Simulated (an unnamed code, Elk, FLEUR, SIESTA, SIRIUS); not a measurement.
**One calculation of LaSb, 5 ways**

```xyz
2
Lattice="0.0000 3.2450 3.2450 3.2450 0.0000 3.2450 3.2450 3.2450 0.0000" Properties=species:S:1:pos:R:3 pbc="T T T"
La    0.0000    0.0000    0.0000
Sb    3.2450    3.2450    3.2450
```

Alike in all runs: task equation of state; functional LDA; k mesh 7 × 7 × 7; occupations fermi-dirac, width 0.05 eV; no spin polarisation; no spin-orbit coupling. LDA stands for any of its common fits.

| program and potentials | plane-wave cutoff (eV) | notes | equilibrium volume (Å³/atom) | bulk modulus (GPa) |
| --- | --- | --- | --- | --- |
| SIRIUS, all-electron FP-LAPW, apw+lo standard | - | - | ? | ? |
| FLEUR, all-electron, FLAPW | - | - | 32.80 | 61.5 |
| unnamed code, all-electron LAPW, scalar-relativistic | - | - | 32.82 | 61.5 |
| SIESTA, files PseudoDojo sr-lda-0.4.1-standard, PseudoDojo sr-pbe-0.4.1-standard, DZP (energy shift 0.003 Ry; two zetas on semicore shells) | - | atomic basis; potentials made for PBE | 33.25 | 59.8 |
| Elk, all-electron APW+lo, large basis | - | - | 32.82 | 61.5 |

Q: Estimate from the other rows what the run with SIRIUS, all-electron FP-LAPW, apw+lo standard gave.

A: Equilibrium volume 32.82 Å³/atom; bulk modulus 62.0 GPa. The other rows, which needn't bracket it: equilibrium volume 32.80 to 33.25; bulk modulus 59.8 to 61.5.

Timing (inputs of 2 atoms): LDA equation of state in the unnamed code, 64 s on 2 threads. The hosts were shared, and the unnamed code was a development build.
